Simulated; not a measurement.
Levels at Γ against strain in HgI

```
CELL_PARAMETERS angstrom
-2.46000 2.46000 5.80500
2.46000 -2.46000 5.80500
2.46000 2.46000 -5.80500
ATOMIC_POSITIONS crystal
Hg 0.11600 0.11600 0.00000
Hg 0.88400 0.88400 0.00000
I 0.34700 0.34700 0.00000
I 0.65300 0.65300 0.00000
```

Atoms are numbered in the order listed.

The cell is COD entry 1011078, as deposited and not checked against the literature; nothing was relaxed. It is an old determination, and later ones may differ.

Spin–orbit coupling is left out, though it moves levels of the heavy atoms by tenths of an eV or more.

Method: DFT, LDA, all-electron LAPW, scalar-relativistic.

Settings: a Γ-centred 8×8×8 k mesh, Fermi–Dirac smearing of 0.02 eV, basis error target 0.5 meV/atom, no spin polarisation.

The cell is scaled evenly. Fractional coordinates are held (clamped ions).

The valence-band top of this crystal doesn't lie at Γ but 0.96 eV above the top filled level there.

Only quantities that a quadratic follows smoothly over the whole series are listed; rougher ones are left out.

| ln(V/Vcell) | direct gap at Γ (eV) | smallest gap on mesh and path (eV) |
| --- | --- | --- |
| -0.0619 | 4.507 | 1.516 |
| -0.0408 | 4.355 | 1.479 |
| -0.0101 | 4.139 | 1.424 |
| 0.0000 | 4.070 | 1.414 |
| 0.0100 | 4.003 | 1.389 |
| 0.0198 | 3.936 | 1.371 |
| 0.0392 | 3.808 | 1.336 |
| 0.0583 | 3.684 | 1.302 |

Fit the series and give the slopes at zero strain.

Least-squares fits y = p0 + p1 x + p2 x² to the rows give direct gap at Γ (eV): p1 = -6.83, p2 = 3.6; smallest gap on mesh and path (eV): p1 = -1.79, p2 = -0.83. So dEg/dln V = -6.8 eV for the direct gap at Γ, which isn't the fundamental gap here: that one has dEg/dln V = -1.8 eV. Semilocal gaps are too small, but their slopes carry over better.

One run, at ln(V/Vcell) = -0.0202, is withheld. Predict its row.

The fits give 4.210, 1.444; the run gave 4.210, 1.443.

Run times: 9 timed runs behind this (inputs of 4 atoms) took 4.7 to 6.7 min of wall time each (median 5.1 min), on one thread of Arm Neoverse V1. Launch command: `dft run input.yaml --threads 1 --pin off --max-ram 4096MiB --backend cpu --events-out ev --progress --plain --runs-dir out`. The hosts were shared with other jobs. The program was a development build.
